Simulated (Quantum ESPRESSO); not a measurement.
# TiRh (P4/mmm) in Quantum ESPRESSO: equation of state

Aim: energy against volume of TiRh in PBEsol, for its equilibrium volume and stiffness.

Program: Quantum ESPRESSO 7.5. These are calculated values, not measurements. Logs are shortened: lines on timing, memory, paths and dates and some standing lists are left out, and cuts for length are marked.

## (1) Starting point

The structure is tetragonal, space group P4/mmm (No. 123). Conventional cell: a = 2.988 Å, b = 2.988 Å, c = 3.350 Å, α = 90.00°, β = 90.00°, γ = 90.00°. Around Rh (site symmetry 4/mmm) lie 8 Ti at 2.70 Å and 4 Rh at 2.99 Å. Around Ti (site symmetry 4/mmm) lie 8 Rh at 2.70 Å and 4 Ti at 2.99 Å.

## (2) Single point, PBEsol, 14.06 Å³/atom

pw.in

```
&CONTROL
  calculation = 'scf'
  prefix = 'pwscf'
  outdir = './tmp'
  pseudo_dir = './pseudo'
  tprnfor = .true.
  tstress = .true.
  disk_io = 'nowf'
/
&SYSTEM
  ibrav = 0
  nat = 2
  ntyp = 2
  ecutwfc = 45
  ecutrho = 360
  nbnd = 21
  occupations = 'smearing'
  smearing = 'fd'
  degauss = 0.00367493
/
&ELECTRONS
  conv_thr = 4d-10
  electron_maxstep = 120
  mixing_beta = 0.5
/
ATOMIC_SPECIES
Rh   102.9055 rh_pbesol_v1.4.uspp.F.UPF
Ti    47.8670 ti_pbesol_v1.4.uspp.F.UPF
CELL_PARAMETERS angstrom
   2.9270032928    0.0000000000    0.0000000000
   0.0000000000    2.9270032928    0.0000000000
   0.0000000000    0.0000000000    3.2816134642
ATOMIC_POSITIONS crystal
Rh     0.0000000000    0.0000000000    0.0000000000
Ti     0.5000000000    0.5000000000    0.5000000000
K_POINTS automatic
9 9 8 0 0 0
```

Potentials or basis: GBRV 1.5 PBEsol.

Command:

```console
$ OMP_NUM_THREADS=1 mpirun -n 2 pw.x -nk 2 -in pw.in > pw.out
```

pw.out:

```text
This program is part of the open-source Quantum ESPRESSO suite
     for quantum simulation of materials; please cite
         "P. Giannozzi et al., J. Phys.:Condens. Matter 21 395502 (2009);
         "P. Giannozzi et al., J. Phys.:Condens. Matter 29 465901 (2017);
         "P. Giannozzi et al., J. Chem. Phys. 152 154105 (2020);
     in publications or presentations arising from this work. More details at

     Message from routine setup:
     using ibrav=0 with symmetry is DISCOURAGED, use correct ibrav instead

     K-points division:     npool     =       2
     Subspace diagonalization in iterative solution of the eigenvalue problem:
     a serial algorithm will be used

     G-vector sticks info
     --------------------
     sticks:   dense  smooth     PW     G-vecs:    dense   smooth      PW
     Sum         877     437    137                21849     7751    1391

     Using Slab Decomposition

     bravais-lattice index     =            0
     lattice parameter (alat)  =       5.5312  a.u.
     unit-cell volume          =     189.7276 (a.u.)^3
     number of atoms/cell      =            2
     number of atomic types    =            2
     number of electrons       =        27.00
     number of Kohn-Sham states=           21
     kinetic-energy cutoff     =      45.0000  Ry
     charge density cutoff     =     360.0000  Ry
     scf convergence threshold =      4.0E-10
     mixing beta               =       0.5000
     number of iterations used =            8  plain     mixing
     Exchange-correlation= SLA  PW   PSX  PSC
                           (   1   4  10   8   0   0   0)

     celldm(1)=   5.531235  celldm(2)=   0.000000  celldm(3)=   0.000000
     celldm(4)=   0.000000  celldm(5)=   0.000000  celldm(6)=   0.000000

     crystal axes: (cart. coord. in units of alat)
               a(1) = (   1.000000   0.000000   0.000000 )
               a(2) = (   0.000000   1.000000   0.000000 )
               a(3) = (   0.000000   0.000000   1.121151 )

     reciprocal axes: (cart. coord. in units 2 pi/alat)
               b(1) = (  1.000000  0.000000  0.000000 )
               b(2) = (  0.000000  1.000000  0.000000 )
               b(3) = (  0.000000  0.000000  0.891940 )

     PseudoPot. # 1 for Rh read from file:
     rh_pbesol_v1.4.uspp.F.UPF
     Pseudo is Ultrasoft + core correction, Zval = 15.0
     Generated by new atomic code, or converted to UPF format
     Using radial grid of  969 points,  7 beta functions with:
                l(1) =   0
                l(2) =   0
                l(3) =   1
                l(4) =   1
                l(5) =   2
                l(6) =   2
                l(7) =   2
     Q(r) pseudized with  8 coefficients,  rinner =    1.200   1.200   1.200
                                                       1.200   1.200

     PseudoPot. # 2 for Ti read from file:
     ti_pbesol_v1.4.uspp.F.UPF
     Pseudo is Ultrasoft + core correction, Zval = 12.0
     Generated by new atomic code, or converted to UPF format
     Using radial grid of  851 points,  6 beta functions with:
                l(1) =   0
                l(2) =   0
                l(3) =   1
                l(4) =   1
                l(5) =   2
                l(6) =   2
     Q(r) pseudized with  6 coefficients,  rinner =    1.000   1.000   1.000
                                                       1.000   1.000

     atomic species   valence    mass     pseudopotential
     Rh               15.00   102.90550     Rh( 1.00)
     Ti               12.00    47.86700     Ti( 1.00)

     16 Sym. Ops., with inversion, found

   Cartesian axes

     site n.     atom                  positions (alat units)
         1        Rh     tau(   1) = (   0.0000000   0.0000000   0.0000000  )
         2        Ti     tau(   2) = (   0.5000000   0.5000000   0.5605756  )

     number of k points=    75  Fermi-Dirac smearing, width (Ry)=  0.0037
                       cart. coord. in units 2pi/alat
        k(    1) = (   0.0000000   0.0000000   0.0000000), wk =   0.0030864
        k(    2) = (   0.0000000   0.0000000   0.1114925), wk =   0.0061728
        k(    3) = (   0.0000000   0.0000000   0.2229851), wk =   0.0061728
        k(    4) = (   0.0000000   0.0000000   0.3344776), wk =   0.0061728
        k(    5) = (   0.0000000   0.0000000  -0.4459701), wk =   0.0030864
        k(    6) = (   0.0000000   0.1111111   0.0000000), wk =   0.0123457
[... 67 lines left out ...]
        k(   74) = (   0.4444444   0.4444444   0.3344776), wk =   0.0246914
        k(   75) = (   0.4444444   0.4444444  -0.4459701), wk =   0.0123457

     Dense  grid:    21849 G-vectors     FFT dimensions: (  36,  36,  40)

     Smooth grid:     7751 G-vectors     FFT dimensions: (  24,  24,  27)

     Check: negative core charge=   -0.000007

     Initial potential from superposition of free atoms

     starting charge      25.4999, renormalised to      27.0000

     negative rho (up, down):  5.603E-02 0.000E+00
     Starting wfcs are   22 randomized atomic wfcs

     Self-consistent Calculation

     iteration #  1     ecut=    45.00 Ry     beta= 0.50
     Davidson diagonalization with overlap
     ethr =  1.00E-02,  avg # of iterations =  2.7

     negative rho (up, down):  6.064E-02 0.000E+00

     total energy              =    -286.17688491 Ry
     estimated scf accuracy    <       7.58977305 Ry

     iteration #  2     ecut=    45.00 Ry     beta= 0.50
     Davidson diagonalization with overlap
     ethr =  1.00E-02,  avg # of iterations =  2.5

     negative rho (up, down):  5.910E-02 0.000E+00

     total energy              =    -290.11285729 Ry
     estimated scf accuracy    <      12.42778329 Ry

     iteration #  3     ecut=    45.00 Ry     beta= 0.50
     Davidson diagonalization with overlap
     ethr =  1.00E-02,  avg # of iterations =  2.0

     negative rho (up, down):  5.823E-02 0.000E+00

     total energy              =    -290.55703098 Ry
     estimated scf accuracy    <       2.40225047 Ry

     iteration #  4     ecut=    45.00 Ry     beta= 0.50
     Davidson diagonalization with overlap
     ethr =  8.90E-03,  avg # of iterations =  1.0

     negative rho (up, down):  5.658E-02 0.000E+00

     total energy              =    -290.28015405 Ry
     estimated scf accuracy    <       1.14168283 Ry

     iteration #  5     ecut=    45.00 Ry     beta= 0.50
     Davidson diagonalization with overlap
     ethr =  4.23E-03,  avg # of iterations =  1.5

     negative rho (up, down):  5.639E-02 0.000E+00

     total energy              =    -290.41354074 Ry
     estimated scf accuracy    <       0.01199117 Ry
[... 46 lines left out ...]
     iteration # 11     ecut=    45.00 Ry     beta= 0.50
     Davidson diagonalization with overlap
     ethr =  1.37E-08,  avg # of iterations =  1.4

     negative rho (up, down):  5.591E-02 0.000E+00

     total energy              =    -290.41597423 Ry
     estimated scf accuracy    <       0.00000026 Ry

     iteration # 12     ecut=    45.00 Ry     beta= 0.50
     Davidson diagonalization with overlap
     ethr =  9.50E-10,  avg # of iterations =  1.6

     negative rho (up, down):  5.591E-02 0.000E+00

     total energy              =    -290.41597422 Ry
     estimated scf accuracy    <       0.00000011 Ry

     iteration # 13     ecut=    45.00 Ry     beta= 0.50
     Davidson diagonalization with overlap
     ethr =  3.92E-10,  avg # of iterations =  1.0

     negative rho (up, down):  5.592E-02 0.000E+00

     total energy              =    -290.41597423 Ry
     estimated scf accuracy    <          4.0E-10 Ry

     iteration # 14     ecut=    45.00 Ry     beta= 0.50
     Davidson diagonalization with overlap
     ethr =  1.48E-12,  avg # of iterations =  3.9

     negative rho (up, down):  5.592E-02 0.000E+00

     End of self-consistent calculation

          k = 0.0000 0.0000 0.0000 (   969 PWs)   bands (ev):

   -37.8449 -27.5909 -27.5538 -27.5538 -14.1444 -14.0260 -14.0260  11.5133
    13.6079  13.7357  16.6437  16.6437  17.3828  19.6032  20.5994  22.0283
    22.1522  22.1522  26.1193  29.6112  29.6112

          k = 0.0000 0.0000 0.1115 (   965 PWs)   bands (ev):

   -37.8443 -27.5955 -27.5529 -27.5529 -14.1668 -14.0268 -14.0268  11.7880
    13.7819  13.8477  16.6640  16.6640  17.4403  19.3764  20.5548  21.7819
    21.7819  21.9323  25.1779  30.3031  30.3031

          k = 0.0000 0.0000 0.2230 (   953 PWs)   bands (ev):

   -37.8428 -27.6065 -27.5507 -27.5507 -14.2204 -14.0287 -14.0287  12.5419
    14.1545  14.2465  16.7257  16.7257  17.5889  18.8027  20.3112  21.0165
    21.0165  21.6917  23.3589  32.0239  32.0239

          k = 0.0000 0.0000 0.3345 (   957 PWs)   bands (ev):

   -37.8414 -27.6175 -27.5486 -27.5486 -14.2737 -14.0306 -14.0306  13.4820
    14.5418  14.8582  16.8113  16.8113  17.7550  18.1620  19.5388  20.3509
    20.3509  21.4351  22.0701  34.2327  34.2327

          k = 0.0000 0.0000-0.4460 (   982 PWs)   bands (ev):

   -37.8408 -27.6221 -27.5477 -27.5477 -14.2956 -14.0314 -14.0314  13.9381
    14.7433  15.2678  16.8565  16.8565  17.8303  17.8590  18.8567  20.0900
    20.0900  21.3226  21.7356  36.0524  36.0524

          k = 0.0000 0.1111 0.0000 (   964 PWs)   bands (ev):

   -37.8408 -27.5884 -27.5725 -27.5518 -14.1431 -14.0707 -14.0238  11.7914
    13.7547  13.9196  16.5604  16.7228  17.2909  19.6373  20.5007  21.5125
    21.6869  22.0312  27.0645  28.5580  30.2899

          k = 0.0000 0.1111 0.1115 (   961 PWs)   bands (ev):

   -37.8400 -27.5937 -27.5716 -27.5509 -14.1648 -14.0701 -14.0243  12.0521
    13.9144  14.0376  16.5586  16.6741  17.3793  19.4671  20.4610  21.1704
    21.3023  22.1018  26.0156  29.2238  30.8666

          k = 0.0000 0.1111 0.2230 (   960 PWs)   bands (ev):

   -37.8382 -27.6058 -27.5702 -27.5489 -14.2158 -14.0696 -14.0254  12.7610
    14.2555  14.4365  16.5635  16.6314  17.4961  19.0313  20.1021  20.6689
    20.7836  21.9417  24.0397  30.7476  32.3932
[... 373 lines left out ...]
          k = 0.4444 0.4444 0.0000 (   984 PWs)   bands (ev):

   -37.7691 -27.7052 -27.7043 -27.5540 -14.3191 -14.3160 -14.0929  13.5659
    13.9819  14.8348  14.8914  18.4091  19.6923  20.6023  20.8405  21.3027
    22.2078  22.3930  22.6826  29.1887  30.5213

          k = 0.4444 0.4444 0.1115 (   988 PWs)   bands (ev):

   -37.7676 -27.7037 -27.7031 -27.5611 -14.3213 -14.3188 -14.1109  13.7237
    14.2595  14.8659  14.9183  18.3410  19.3491  20.0696  20.1990  21.3499
    22.2168  23.1921  23.7802  29.1110  30.4662

          k = 0.4444 0.4444 0.2230 (   977 PWs)   bands (ev):

   -37.7640 -27.7001 -27.7001 -27.5781 -14.3263 -14.3255 -14.1540  14.1180
    14.9307  14.9620  15.1217  18.0519  18.4397  19.4412  19.6133  21.4720
    22.2009  24.7924  25.4742  28.9293  30.3145

          k = 0.4444 0.4444 0.3345 (   965 PWs)   bands (ev):

   -37.7604 -27.6970 -27.6966 -27.5951 -14.3322 -14.3313 -14.1970  14.5447
    15.0770  15.1035  16.2297  17.5675  17.7065  18.9290  19.1344  21.6016
    22.2108  26.3703  27.3093  28.7012  29.1447

          k = 0.4444 0.4444-0.4460 (   966 PWs)   bands (ev):

   -37.7589 -27.6957 -27.6951 -27.6021 -14.3350 -14.3334 -14.2147  14.7519
    15.1075  15.1845  17.1437  17.3233  17.4327  18.2123  19.0707  21.6580
    22.2163  27.5014  27.8966  28.8905  29.2788

     the Fermi energy is    19.2665 ev

!    total energy              =    -290.41597423 Ry
     estimated scf accuracy    <          6.3E-12 Ry
     smearing contrib. (-TS)   =      -0.00144277 Ry
     internal energy E=F+TS    =    -290.41453145 Ry

     The total energy is F=E-TS. E is the sum of the following terms:
     one-electron contribution =     -57.59516057 Ry
     hartree contribution      =      47.36346670 Ry
     xc contribution           =     -47.78465156 Ry
     ewald contribution        =    -232.39818603 Ry

     convergence has been achieved in  14 iterations

     negative rho (up, down):  5.592E-02 0.000E+00

     Forces acting on atoms (cartesian axes, Ry/au):

     atom    1 type  1   force =     0.00000000    0.00000000    0.00000000
     atom    2 type  2   force =     0.00000000    0.00000000    0.00000000

     Total force =     0.000000     Total SCF correction =     0.000000

     Computing stress (Cartesian axis) and pressure

     negative rho (up, down):  5.592E-02 0.000E+00
          total   stress  (Ry/bohr**3)                   (kbar)     P=       61.21
   0.00034017   0.00000000   0.00000000           50.04        0.00        0.00
   0.00000000   0.00034017   0.00000000            0.00       50.04        0.00
   0.00000000   0.00000000   0.00056800            0.00        0.00       83.56

=------------------------------------------------------------------------------=
   JOB DONE.
=------------------------------------------------------------------------------=
```

It took 17 s on 2 MPI ranks of Arm Neoverse V2, shared host; peak memory 0.28 GiB.

Results:

```yaml
Free_energy: -3951.3106 eV
Pressure: 6.1 GPa
Band_gap_on_the_k_mesh: none (metal or under the smearing width)
```

## (3) Single point, PBEsol, 14.36 Å³/atom

pw.in, as its differences from that of step 2:

```diff
@@ -29,5 +29,5 @@
 CELL_PARAMETERS angstrom
-   2.9270032928    0.0000000000    0.0000000000
-   0.0000000000    2.9270032928    0.0000000000
-   0.0000000000    0.0000000000    3.2816134642
+   2.9476166712    0.0000000000    0.0000000000
+   0.0000000000    2.9476166712    0.0000000000
+   0.0000000000    0.0000000000    3.3047241796
 ATOMIC_POSITIONS crystal
```

Potentials or basis: GBRV 1.5 PBEsol.

Command:

```console
$ OMP_NUM_THREADS=1 mpirun -n 2 pw.x -nk 2 -in pw.in > pw.out
```

Wall time 18 s (2 MPI ranks of Arm Neoverse V2, shared host); peak memory 0.28 GiB.

It converged, with:

```yaml
Free_energy: -3951.3245 eV
Pressure: 1.4 GPa
Band_gap_on_the_k_mesh: none (metal or under the smearing width)
```

## (4) Single point, PBEsol, 14.66 Å³/atom

pw.in, as its differences from that of step 3:

```diff
@@ -29,5 +29,5 @@
 CELL_PARAMETERS angstrom
-   2.9476166712    0.0000000000    0.0000000000
-   0.0000000000    2.9476166712    0.0000000000
-   0.0000000000    0.0000000000    3.3047241796
+   2.9679457045    0.0000000000    0.0000000000
+   0.0000000000    2.9679457045    0.0000000000
+   0.0000000000    0.0000000000    3.3275161011
 ATOMIC_POSITIONS crystal
```

Command:

```console
$ OMP_NUM_THREADS=1 mpirun -n 2 pw.x -nk 2 -in pw.in > pw.out
```

Wall time 17 s (2 MPI ranks of Arm Neoverse V2, shared host); peak memory 0.28 GiB.

Results (log left out):

* Free energy: -3951.3216 eV
* Pressure: -2.9 GPa
* Band gap on the k mesh: none (metal or under the smearing width)

## (5) Single point, PBEsol, 14.95 Å³/atom

pw.in, as its differences from that of step 4:

```diff
@@ -29,5 +29,5 @@
 CELL_PARAMETERS angstrom
-   2.9679457045    0.0000000000    0.0000000000
-   0.0000000000    2.9679457045    0.0000000000
-   0.0000000000    0.0000000000    3.3275161011
+   2.9880000000    0.0000000000    0.0000000000
+   0.0000000000    2.9880000000    0.0000000000
+   0.0000000000    0.0000000000    3.3500000000
 ATOMIC_POSITIONS crystal
```

Command:

```console
$ OMP_NUM_THREADS=1 mpirun -n 2 pw.x -nk 2 -in pw.in > pw.out
```

It took 16 s on 2 MPI ranks of Arm Neoverse V2, shared host; peak memory 0.3 GiB.

It converged, with:

| Item | Value |
| --- | --- |
| Free energy | -3951.3037 eV |
| Pressure | -6.7 GPa |
| Band gap on the k mesh | none (metal or under the smearing width) |

## (6) Single point, PBEsol, 15.25 Å³/atom

pw.in, as its differences from that of step 5:

```diff
@@ -29,5 +29,5 @@
 CELL_PARAMETERS angstrom
-   2.9880000000    0.0000000000    0.0000000000
-   0.0000000000    2.9880000000    0.0000000000
-   0.0000000000    0.0000000000    3.3500000000
+   3.0077886562    0.0000000000    0.0000000000
+   0.0000000000    3.0077886562    0.0000000000
+   0.0000000000    0.0000000000    3.3721860770
 ATOMIC_POSITIONS crystal
```

Potentials or basis: GBRV 1.5 PBEsol.

Command:

```console
$ OMP_NUM_THREADS=1 mpirun -n 2 pw.x -nk 2 -in pw.in > pw.out
```

Wall time 19 s (2 MPI ranks of Arm Neoverse V2, shared host); peak memory 0.3 GiB.

Results (log left out):

| Quantity | Value |
| --- | --- |
| Free energy | -3951.2723 eV |
| Pressure | -10.1 GPa |
| Band gap on the k mesh | none (metal or under the smearing width) |

## (7) Single point, PBEsol, 15.55 Å³/atom

pw.in, as its differences from that of step 6:

```diff
@@ -29,5 +29,5 @@
 CELL_PARAMETERS angstrom
-   3.0077886562    0.0000000000    0.0000000000
-   0.0000000000    3.0077886562    0.0000000000
-   0.0000000000    0.0000000000    3.3721860770
+   3.0273202986    0.0000000000    0.0000000000
+   0.0000000000    3.0273202986    0.0000000000
+   0.0000000000    0.0000000000    3.3940840028
 ATOMIC_POSITIONS crystal
```

Command:

```console
$ OMP_NUM_THREADS=1 mpirun -n 2 pw.x -nk 2 -in pw.in > pw.out
```

Run time: 19 s. Hardware: 2 MPI ranks of Arm Neoverse V2, shared host; peak memory 0.3 GiB.

It converged, with:

- Free energy: -3951.2289 eV
- Pressure: -13.1 GPa
- Band gap on the k mesh: none (metal or under the smearing width)

## (8) Single point, PBEsol, 15.85 Å³/atom

pw.in, as its differences from that of step 7:

```diff
@@ -29,5 +29,5 @@
 CELL_PARAMETERS angstrom
-   3.0273202986    0.0000000000    0.0000000000
-   0.0000000000    3.0273202986    0.0000000000
-   0.0000000000    0.0000000000    3.3940840028
+   3.0466031134    0.0000000000    0.0000000000
+   0.0000000000    3.0466031134    0.0000000000
+   0.0000000000    0.0000000000    3.4157029551
 ATOMIC_POSITIONS crystal
```

Command:

```console
$ OMP_NUM_THREADS=1 mpirun -n 2 pw.x -nk 2 -in pw.in > pw.out
```

Wall time 22 s (2 MPI ranks of Arm Neoverse V2, shared host); peak memory 0.24 GiB.

Results (log left out):

```
Free energy            : -3951.1748 eV
Pressure               : -15.8 GPa
Band gap on the k mesh : none (metal or under the smearing width)
```

## (9) Equation of state, PBEsol

Potentials or basis: GBRV 1.5 PBEsol.

No new run: the results of the series are fitted here.

What came out:

| Quantity | Value |
| --- | --- |
| Equilibrium volume | 14.45 Å³/atom |
| Bulk modulus at fixed shape and positions | 210 GPa |
| Pressure derivative of the bulk modulus | 4.5 |

Energy against volume, from the lowest point:
```tsv
volume (Å³/atom)	energy (meV/atom)
14.057	6.96
14.356	0.00
14.656	1.45
14.955	10.42
15.254	26.11
15.553	47.80
15.852	74.85
```

Caveat: the cell was scaled at fixed shape and fractional positions, which overstates the stiffness of a crystal with free parameters, most of all of layers and chains.
